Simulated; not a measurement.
**HCl (Fm-3m), a vibration from a frozen displacement**

These are results of DFT r2SCAN, scalar-relativistic, plane waves, PAW, not measurements. Cutoff 500 eV, Γ-centred 16×16×16 k-points, Gaussian smearing of 0.15 eV. No spin polarisation. Energies are free energies at this smearing, counted from the undisturbed cell; pressure is positive in compression.

The undisturbed cell (as given, not relaxed at this level; it stands at -10.0 GPa, and it needn't be the usual structure):

```yaml
crystal:
  lattice:
    - [0.00000, 2.73750, 2.73750]
    - [2.73750, 0.00000, 2.73750]
    - [2.73750, 2.73750, 0.00000]
  atoms:
    - { symbol: H, position: [0.00000, 0.00000, 0.00000] }
    - { symbol: Cl, position: [0.50000, 0.50000, 0.50000] }
```

Every Cl atom is moved by x along the Cartesian unit vector (0.577, 0.577, 0.577); the cell and all other atoms stay fixed. The cell's volume is 41.03 Å³; the moved atoms weigh 35.450 u together and the others 1.008 u. Some rows repeat others by symmetry and weren't run.

| x (Å) | ΔE (meV/cell) | total force on the moved atoms along the move (eV/Å) | pressure (GPa) |
| --- | --- | --- | --- |
| -0.5000 | -410.90 | -1.2971 | -10.6514 |
| -0.4375 | -331.15 | -1.2504 | -10.5405 |
| -0.3750 | -255.26 | -1.1729 | -10.4310 |
| -0.3125 | -185.24 | -1.0621 | -10.3270 |
| -0.2500 | -123.25 | -0.9156 | -10.2325 |
| -0.1875 | -71.58 | -0.7314 | -10.1523 |
| -0.1250 | -32.57 | -0.5113 | -10.0906 |
| -0.0625 | -8.26 | -0.2631 | -10.0511 |
| 0.0000 | 0.00 | 0.0000 | -10.0371 |
| 0.0625 | -8.26 | 0.2631 | -10.0511 |
| 0.1250 | -32.57 | 0.5113 | -10.0906 |
| 0.1875 | -71.58 | 0.7314 | -10.1523 |
| 0.2500 | -123.25 | 0.9156 | -10.2325 |
| 0.3125 | -185.24 | 1.0621 | -10.3270 |
| 0.3750 | -255.26 | 1.1729 | -10.4310 |
| 0.4375 | -331.15 | 1.2504 | -10.5405 |
| 0.5000 | -410.90 | 1.2971 | -10.6514 |

**Question.** What frequency belongs to this motion?

**Answer.** The force constant is k = −dF/dx = -4.210 eV/Å², from the parabola through x = -0.0625, 0 and 0.0625. In every cell the moved atoms swing against the rest, so the mass is μ = m₁m₂/(m₁ + m₂) = 0.980 u, and ν̃ = 521.5 cm⁻¹ × √(|k|/μ) = 1081i cm⁻¹, at this cell's pressure of -10.0 GPa. To first order in x, and within 1 %, the force on every atom lies along the move and, within each of the two groups, in proportion to the atom's mass, so this is itself a mode at the zone centre of this cell, taken without macroscopic field (the transverse frequency in a polar insulator).

**Question.** Where does the displacement stop?

**Answer.** Not within the scan: the energy still falls at its end, so along this line the minimum lies further out.

The gap closes along the scan, which can put kinks into the curve.

Cost: 9 of the runs behind this (r2SCAN single point; inputs of 2 atoms) needed 5.5 to 32 s of wall time each (median 29 s), on one thread of Arm Neoverse V1 or Arm Neoverse V2. Launch command: `dft run input.yaml --threads 1 --pin off --max-ram 2560MiB --backend cpu --events-out ev --progress --plain --runs-dir out`. The hosts were shared, and the program was a development build.
